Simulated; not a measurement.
# TaCuN2 (R-3m): phonons with PBE

Aim: the phonons of TaCuN2 with PBE.

All numbers are computed with an electronic-structure code; they aren't measurements. Logs are shortened: lines on timing, memory, paths and dates and some standing lists are left out, and cuts for length are marked.

### Step 1. Starting point

The structure is trigonal, space group R-3m (No. 166). Conventional cell: a = 3.136 Å, b = 3.136 Å, c = 17.438 Å, α = 90.00°, β = 90.00°, γ = 120.00°. Ta (site symmetry -3m) has 6 N at 1.99 Å as nearest neighbours. Around Cu (site symmetry -3m) lie 2 N at 2.08 Å. Around N (site symmetry 3m) lie 3 Ta at 1.99 Å and 1 Cu at 2.08 Å.

### Step 2. Phonons, PBE

input.yaml reads:

```yaml
crystal:
  lattice:
    - [1.568, 0.9052852221, 5.8126666667]
    - [-1.568, 0.9052852221, 5.8126666667]
    - [0.0, -1.8105704442, 5.8126666667]
  atoms:
    - { symbol: Ta, position: [0.5, 0.5, 0.5] }
    - { symbol: Cu, position: [0.0, 0.0, 0.0] }
    - { symbol: "N", position: [0.881, 0.881, 0.881] }
    - { symbol: "N", position: [0.119, 0.119, 0.119] }
kpoints:
  mp_grid: { grid: [10, 10, 10] }
scf:
  occupations: { method: fermi_dirac, width: 0.05 }
hamiltonian:
  xc: pbe
  pseudopotentials: { kind: all_electron, lapw: { basis_error: 0.002 } }
output: {}
phonons:
  method: fd
  supercell: [1, 1, 1]
```

Potentials or basis: all-electron LAPW, scalar-relativistic.

Command:

```
dft run input.yaml --threads 2 --pin off --max-ram 6144MiB --backend cpu --events-out ev --progress --plain --runs-dir out
```

What it wrote:

```text
Warning: RAYON_NUM_THREADS=2 ignored (pool sized by the plan → 2); use --threads N
LAPW: plane waves up to 10.792 Å⁻¹, error target 2.0e-3 eV per atom; small_component_spin mean_spin; N in spheres of 0.797 Å, 7 of its electrons in bands, Dirac shells []; Cu in spheres of 1.135 Å, 19 of its electrons in bands, Dirac shells []; Ta in spheres of 1.135 Å, 45 of its electrons in bands, Dirac shells [] (how accurate: hamiltonian.pseudopotentials.lapw.basis_error, Limitations)
Engine: dft, x86_64-unknown-linux-gnu
Pseudopotentials: kind: all_electron
Pseudopotential: Ta, LAPW, valence charge 45, lapw/all_electron/scalar/gaussian/Ta, Koelling and Harmon's equation, gaussian nucleus
Pseudopotential: Cu, LAPW, valence charge 19, lapw/all_electron/scalar/gaussian/Cu, Koelling and Harmon's equation, gaussian nucleus
Pseudopotential: N, LAPW, valence charge 7, lapw/all_electron/scalar/gaussian/N, Koelling and Harmon's equation, gaussian nucleus
Functional definition: PBE
  parameter kappa = 0.804
  parameter beta = 0.06672455060314922
  exchange = pbe_x(kappa = kappa, mu = beta*pi^2/3)
  correlation = pbe_c(beta = beta)
Crystal: 4 atoms, lattice volume = 49.506 Å³
Basis set: ecut = 443.7334564374307 eV, 1057 PW (Γ), FFT grids on a1−a3, a2−a3, a3, exchange–correlation at level 2
Bands: 47, of which v1, the nominal top of the filled ones, is band 39 counted from 1 (38 counted from 0)
Symmetry: 12 space group operations
k-points: 116 of 1000
Non-local potential: Ta, projectors of the file, none
Non-local potential: Cu, projectors of the file, none
Non-local potential: N, projectors of the file, none
Initial density: superposition of atomic densities (chi_scale 0.1, normalization cell, long waves kept (reshape's long-wave potential 0.02 eV rms))
Initial wavefunctions: plane waves of lowest kinetic energy (no species holds an atomic orbital)
Functional: x = pbe(κ = 0.804, μ = 0.2195149727645171), c = pbe(β = 0.06672455060314922)
iter 1 solved again at ethr=6.01e-2 eV; its pass at ethr=1.00e-1 eV (dr2=4.69e1 eV) is discarded
SCF iter   1: F=—  HF=-472592.834368 eV  |F-HF|=—  |Δ(HF+E_count)|=         —  Δρ=2.11e-1  dr2=4.69e1  ethr=6.01e-2  ⟨swp⟩=2.0  Hψ=32658  notcnv=0
preconditioner: auto → LDOS  [metal: Δε(μ)=0.010 eV  Ē_g=18.932 eV  σ=0.050 eV  W_gap=0.05  n_scr=28 (ndim 8)  ℏωp=35.8 eV  f_vac=0.097  D(μ)=6.69/eV (n_scr^D=104)  β→1.0]
iter 2 solved again at ethr=4.14e-3 eV; its pass at ethr=6.01e-2 eV (dr2=3.23e0 eV) is discarded
SCF iter   2: F=—  HF=-472584.956261 eV  |F-HF|=—  |Δ(HF+E_count)|=    7.88e0  Δρ=5.48e-2  dr2=3.23e0  ethr=4.14e-3  ⟨swp⟩=2.0  Hψ=27755  notcnv=0
SCF iter   3: F=—  HF=-472584.785612 eV  |F-HF|=—  |Δ(HF+E_count)|=         —  Δρ=2.15e-2  dr2=2.28e-1  ethr=4.14e-3  ⟨swp⟩=3.0  Hψ=17195  notcnv=0
the basis was enlarged: its passes take 430.2 KiB over the memory plan, 2 of 2 planned eigensolver slots
SCF iter   4: F=—  HF=-472584.914598 eV  |F-HF|=—  |Δ(HF+E_count)|=   1.29e-1  Δρ=2.40e-2  dr2=3.36e-1  ethr=2.93e-4  ⟨swp⟩=3.0  Hψ=18319  notcnv=0
SCF iter   5: F=—  HF=-472584.273923 eV  |F-HF|=—  |Δ(HF+E_count)|=   6.41e-1  Δρ=8.50e-3  dr2=8.56e-2  ethr=2.93e-4  ⟨swp⟩=3.0  Hψ=17575  notcnv=0
SCF iter   6: F=—  HF=-472584.229914 eV  |F-HF|=—  |Δ(HF+E_count)|=   4.40e-2  Δρ=1.89e-3  dr2=1.40e-3  ethr=1.10e-4  ⟨swp⟩=2.0  Hψ=16114  notcnv=0
SCF iter   7: F=—  HF=-472584.230539 eV  |F-HF|=—  |Δ(HF+E_count)|=   6.25e-4  Δρ=8.31e-4  dr2=1.64e-3  ethr=1.80e-6  ⟨swp⟩=3.0  Hψ=16058  notcnv=0
SCF iter   8: F=—  HF=-472584.230108 eV  |F-HF|=—  |Δ(HF+E_count)|=   4.31e-4  Δρ=3.63e-4  dr2=1.70e-4  ethr=1.80e-6  ⟨swp⟩=2.6  Hψ=15543  notcnv=0
SCF iter   9: F=—  HF=-472584.230047 eV  |F-HF|=—  |Δ(HF+E_count)|=   6.11e-5  Δρ=6.98e-5  dr2=4.07e-6  ethr=2.17e-7  ⟨swp⟩=2.0  Hψ=15309  notcnv=0
SCF iter  10: F=—  HF=-472584.230048 eV  |F-HF|=—  |Δ(HF+E_count)|=   8.40e-7  Δρ=9.63e-6  dr2=8.05e-8  ethr=5.21e-9  ⟨swp⟩=3.0  Hψ=15770  notcnv=0
SCF iter  11: F=—  HF=-472584.230048 eV  |F-HF|=—  |Δ(HF+E_count)|=   4.07e-9  Δρ=1.78e-6  dr2=1.91e-9  ethr=1.03e-10  ⟨swp⟩=3.0  Hψ=15712  notcnv=0
[... 40 lines left out ...]
SCF iter   8: F=—  HF=-472584.191328 eV  |F-HF|=—  |Δ(HF+E_count)|=   9.78e-9  Δρ=3.31e-6  dr2=4.84e-9  ethr=3.94e-11  ⟨swp⟩=3.0  Hψ=38650  notcnv=0
SCF iter   9: F=-472584.191328 eV  HF=-472584.191328 eV  |F-HF|=4.07e-10  |Δ(HF+E_count)|=   2.62e-9  Δρ=1.18e-6  dr2=6.27e-10  ethr=1.59e-11 (applied; sched 6.20e-12)  ⟨swp⟩=3.0  Hψ=37889  notcnv=0
SCF 4 converged in 9 iterations: F = -472584.191328 eV  dr2 = 6.27e-10
iter 1 solved again at ethr=1.06e-6 eV; its pass at ethr=1.00e-1 eV (dr2=8.30e-4 eV) is discarded
SCF iter   1: F=—  HF=-472584.267300 eV  |F-HF|=—  |Δ(HF+E_count)|=         —  Δρ=1.13e-3  dr2=7.65e-4  ethr=1.06e-6  ⟨swp⟩=4.0  Hψ=100121  notcnv=0
preconditioner: auto → Resta (q_TF=auto, 2.943 Å⁻¹)  ε∞=4.5  [insulator: Δε(μ)=1.004 eV  Ē_g=19.206 eV  σ=0.050 eV  W_gap=1.00  n_scr=28 (ndim 8)  ℏωp=35.8 eV  f_vac=0.139  D(μ)=0.00/eV (n_scr^D=0)  ε∞_Penn≈4.5]
SCF iter   2: F=—  HF=-472584.267064 eV  |F-HF|=—  |Δ(HF+E_count)|=   2.36e-4  Δρ=5.82e-4  dr2=2.01e-4  ethr=9.81e-7  ⟨swp⟩=3.0  Hψ=38548  notcnv=0
SCF iter   3: F=—  HF=-472584.267007 eV  |F-HF|=—  |Δ(HF+E_count)|=   5.70e-5  Δρ=2.58e-4  dr2=3.93e-5  ethr=2.58e-7  ⟨swp⟩=3.0  Hψ=39696  notcnv=0
SCF iter   4: F=—  HF=-472584.267002 eV  |F-HF|=—  |Δ(HF+E_count)|=   5.19e-6  Δρ=1.23e-4  dr2=1.08e-5  ethr=5.04e-8  ⟨swp⟩=3.0  Hψ=39953  notcnv=0
SCF iter   5: F=—  HF=-472584.266993 eV  |F-HF|=—  |Δ(HF+E_count)|=   8.59e-6  Δρ=6.06e-5  dr2=1.56e-6  ethr=1.38e-8  ⟨swp⟩=2.5  Hψ=37336  notcnv=0
SCF iter   6: F=—  HF=-472584.266993 eV  |F-HF|=—  |Δ(HF+E_count)|=   5.09e-8  Δρ=2.16e-5  dr2=1.86e-7  ethr=2.00e-9  ⟨swp⟩=2.4  Hψ=37322  notcnv=0
SCF iter   7: F=—  HF=-472584.266993 eV  |F-HF|=—  |Δ(HF+E_count)|=   1.41e-8  Δρ=9.26e-6  dr2=3.15e-8  ethr=2.39e-10  ⟨swp⟩=2.2  Hψ=37232  notcnv=0
SCF iter   8: F=—  HF=-472584.266993 eV  |F-HF|=—  |Δ(HF+E_count)|=   1.82e-8  Δρ=3.49e-6  dr2=5.17e-9  ethr=4.04e-11  ⟨swp⟩=3.0  Hψ=38862  notcnv=0
SCF iter   9: F=-472584.266993 eV  HF=-472584.266993 eV  |F-HF|=0.00e0  |Δ(HF+E_count)|=   3.38e-9  Δρ=1.13e-6  dr2=5.77e-10  ethr=1.62e-11 (applied; sched 6.63e-12)  ⟨swp⟩=3.0  Hψ=38324  notcnv=0
SCF 5 converged in 9 iterations: F = -472584.266993 eV  dr2 = 5.77e-10
SCF converged after 12 iterations
Free energy (F): -472584.230048 eV
Harris-Foulkes:  -472584.230048 eV  (|F-HF|=9.90e-10)
Internal energy: -472584.230047 eV  (E = F + TS)
E sigma→0 (E₀):  -472584.230048 eV
Entropy (-TS):   -0.000001 eV (-0.000 meV/atom)
Fermi energy:    15.568756 eV
--- Per-component energies (eV) ---
  E_band       = -7320.571056
  E_kinetic    = 522740.017939
  E_xc         = -10841.515408
  E_electrostatic = -984482.732578  (all electrons and nuclei)
  E_smearing   = -0.000001  (= −TS)
  E_closure    = 0.000000  (closes the sum)
  E_atoms      = -472553.387043  (free atoms, spherical and without spin; not in F)
  Σ components = -472584.230048   (vs F -472584.230048, Δ=0.00e0)
  Basis errors (estimates in eV, not in F): energy 6.9e-4 per atom: plane waves 6.2e-4 (3.8e-4 summed), levels above the bands 2.0e-87, relativity 3.9e-8, radial functions 6.7e-5, core shells 9.5e-10; eigenvalues (radial functions only) 3.3e-6; not estimated: angular momenta, meshes, grids; target (lapw.basis_error) 2.0e-3; muffin-tin radii N 0.797 Å, Cu 1.135 Å, Ta 1.135 Å
--- Forces (eV/Å), atoms counted from 1 ---
  atom   1  Ta    -0.00000000     0.00000000     0.00000000
  atom   2  Cu    -0.00000000     0.00000000     0.00000000
  atom   3  N      0.00000000     0.00000000     6.55062050
  atom   4  N     -0.00000000    -0.00000000    -6.55062050
  max |Σ_I F_I| component: 8.88e-16 eV/Å
--- Band table (eV; the first three rows and the last of 116) ---
  k-point 0: bands = ["-519.7405", "-380.2869", "-380.2536", "-380.2536", "-360.2852", "-360.2852", "-201.8612", "-201.8378", "-201.8378", "-201.8022", "-201.8022", "-96.6410", "-54.1310", "-53.9812", "-53.9812", "-53.0858", "-19.8090", "-19.4881", "-19.4881", "-4.8542", "-4.7850", "-4.7588", "-4.7588", "-4.7483", "-4.7483", "-4.6954", "-1.6797", "2.4694", "7.9483", "8.5802", "8.5802", "11.9330", "12.6957", "13.2098", "13.2098", "13.4535", "13.4535", "14.6480", "14.6480", "16.5138", "16.8047", "16.8047", "19.6068", "22.9758", "25.4497", "26.0202", "26.0202"]
  k-point 1: bands = ["-519.7405", "-380.2869", "-380.2536", "-380.2536", "-360.2852", "-360.2852", "-201.8612", "-201.8378", "-201.8378", "-201.8022", "-201.8022", "-96.6410", "-54.1309", "-53.9818", "-53.9814", "-53.0821", "-19.7973", "-19.5661", "-19.5042", "-4.8471", "-4.7828", "-4.7628", "-4.7578", "-4.7496", "-4.7475", "-4.6995", "-1.4297", "2.2361", "8.1337", "8.6550", "8.7712", "11.9606", "12.9292", "13.1801", "13.2460", "13.4255", "13.4402", "13.9568", "14.1855", "16.6013", "17.2386", "17.3747", "19.6810", "22.7058", "25.3515", "25.7199", "26.5028"]
  k-point 2: bands = ["-519.7405", "-380.2869", "-380.2536", "-380.2536", "-360.2852", "-360.2852", "-201.8612", "-201.8378", "-201.8378", "-201.8022", "-201.8022", "-96.6409", "-54.1308", "-53.9832", "-53.9818", "-53.0724", "-19.7744", "-19.7571", "-19.5463", "-4.8289", "-4.7767", "-4.7699", "-4.7570", "-4.7526", "-4.7442", "-4.7095", "-0.7722", "1.7163", "8.6350", "8.8454", "9.2825", "11.6838", "12.6621", "13.1656", "13.1873", "13.3875", "13.4109", "13.6772", "13.9153", "16.8459", "17.7246", "18.2922", "19.6331", "22.1547", "25.1486", "25.2516", "26.0300"]
  k-point 115: bands = ["-519.7405", "-380.2869", "-380.2536", "-380.2536", "-360.2852", "-360.2852", "-201.8612", "-201.8378", "-201.8378", "-201.8022", "-201.8022", "-96.6410", "-54.1310", "-53.9812", "-53.9812", "-53.0857", "-19.8093", "-19.4881", "-19.4881", "-4.8545", "-4.7850", "-4.7588", "-4.7588", "-4.7483", "-4.7483", "-4.6954", "-1.6178", "2.2331", "8.6100", "8.6100", "9.0763", "10.6952", "12.2555", "13.0807", "13.0807", "13.2193", "13.2193", "15.0997", "15.0997", "16.7672", "16.7672", "17.7908", "19.2363", "22.7274", "24.6817", "25.6227", "25.6227"]
--- Phonons: 4 displaced members + reference (amplitude 0.01 Å, Σ member SCF iterations 35) ---
  symmetry images taken by strict's conditions (phonons.symmetry_images: auto; settled by no image being taken that strict refuses)
  ASR residual: 8.414e-3 → 0.000e0 eV/Å²; symmetrization residual: 3.666e-3 eV/Å²
  largest component of a force at the reference: 6.6e0 eV/Å
  ASR residual per site (eV/Å²): 8.41e-3 1.11e-3 3.94e-3 3.94e-3
  Γ frequencies (cm⁻¹): 0.00 0.00 0.00 99.42 99.42 173.70 352.07 427.83 427.83 713.99 748.30 748.30
  density of states and harmonic sums: on the 23×23×23 q-mesh, interpolated from the force constants of a 1×1×1 supercell (no non-analytic term)
  largest difference from the sums on the solved wave vectors: F 4.57e-1 eV, S 7.16e-4 and C_V 2.58e-4 eV/K
  zero-point energy: 0.259536 eV/cell   skipped modes (ω ≤ 0): 3   left out of the sums: 2.05e-5 of the cell's modes: C_V's classical limit lies that fraction below 3 k_B per atom; for a crystal, a wire or a layer, F and S can be off by more, and a phonons.interpolated_qmesh denser along its periods is the remedy for the sampling
```

It took 20 min on 2 threads of Intel Xeon Platinum 8375C at 2.90GHz (Ice Lake), shared host; peak memory 2.1 GiB.

What came out:

- Free energy: -472584.2300 eV
- Largest force: 6.551 eV/Å
- Band gap on the k mesh: 1.01 eV, indirect (least direct gap 1.43 eV)
- Highest phonon frequency at Γ, LO-TO splitting left out: 748 cm⁻¹

Forces in eV/Å, atoms in the order of the input:
```
Ta   0.000  0.000  0.000
Cu   0.000  0.000  0.000
N    0.000  0.000  6.551
N    0.000  0.000 -6.551
```

Levels at points of the mesh, in eV from the valence-band top:
| k point | band 37 | band 38 | band 39 | band 40 | band 41 | band 42 |
| --- | --- | --- | --- | --- | --- | --- |
| (0.00, 0.00, 0.00) | -1.65 | -0.45 | -0.45 | 1.41 | 1.71 | 1.71 |
| (0.00, 0.00, -0.50) | -1.10 | -1.07 | -0.34 | 1.12 | 3.24 | 3.52 |
| (0.00, -0.50, -0.50) | -1.59 | -1.39 | -0.87 | 2.22 | 2.67 | 2.94 |
| (-0.50, -0.50, -0.50) | -1.88 | 0.00 | 0.00 | 1.67 | 1.67 | 2.69 |

Phonon frequencies in cm⁻¹ (negative: imaginary):
| q point | frequencies |
| --- | --- |
| (0.000, 0.000, 0.000) | 0 0 0 99 99 174 352 428 428 714 748 748 |

Caveat: spin-orbit coupling is left out, which moves the levels of the heavy elements; forces of over 1 eV/Å show positions far from the minimum, so gaps and moduli don't describe the material at rest.
